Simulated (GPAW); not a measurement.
Input of a GPAW 26.7.0 run:

run.py

```python
from ase import Atoms
from ase.calculators.mixing import SumCalculator
from ase.filters import FrechetCellFilter
from ase.io import write
from ase.optimize import BFGS
from dftd3.ase import DFTD3
from gpaw import GPAW, PW, setup_paths

setup_paths.insert(0, '.')

atoms = Atoms(['Na', 'F'],
              cell=[[0.0, 2.32, 2.32],
                    [2.32, 0.0, 2.32],
                    [2.32, 2.32, 0.0]],
              scaled_positions=[[0.0, 0.0, 0.0],
                                [0.5, 0.5, 0.5]],
              pbc=True)

calc = GPAW(mode=PW(800),
            xc='PBEsol',
            kpts={'size': (10, 10, 10), 'gamma': True},
            occupations={'name': 'fermi-dirac', 'width': 0.05},
            nbands=15,
            convergence={'density': 1e-05, 'forces': 0.0001},
            maxiter=150,
            txt='gpaw.txt')
atoms.calc = SumCalculator([calc, DFTD3(damping='d3bj', params_tweaks=dict(method='pbesol', atm=True))])
opt = BFGS(FrechetCellFilter(atoms), trajectory='relax.traj', logfile='-')
done = opt.run(fmax=0.02, steps=60)
calc.write('gs.gpw')
write('result.traj', atoms)
print('Converged:', done)
print('Cell:', atoms.cell.cellpar().round(4))
print('Volume:', round(atoms.get_volume(), 4))
print(atoms.get_scaled_positions().round(5))
```

Potentials or basis: PAW data sets generated in the run's folder for this functional, pw.

Command:

```bash
$ gpaw-setup -f PBEsol F Na
$ OMP_NUM_THREADS=1 python run.py
```

Task: Estimate the relaxed volume.

Result: 11.81 Å³/atom.

Task: Predict the dispersion energy per atom.

Result: -0.156 eV.

Task: What does it give for the band gap on the k mesh?

Result: 6.46 eV, direct.

Task: What does it give for the relaxed cell?

Result: a = 3.221 Å, b = 3.221 Å, c = 3.221 Å, α = 60.00°, β = 60.00°, γ = 60.00°.

Final structure:
```
Na F
1.0
     0.00000    2.27739    2.27739
     2.27739    0.00000    2.27739
     2.27739    2.27739    0.00000
Na F
1 1
Direct
  0.00000 0.00000 0.00000
  0.50000 0.50000 0.50000
```

Caveat: the real-space grid changes only in steps as the cell moves. A k mesh can miss the band edges.

Timing: the GPAW run behind this (2 atoms in its input) took 83 s of wall time on one thread of Intel Xeon Platinum 8375C (Ice Lake). The host was shared with other jobs.
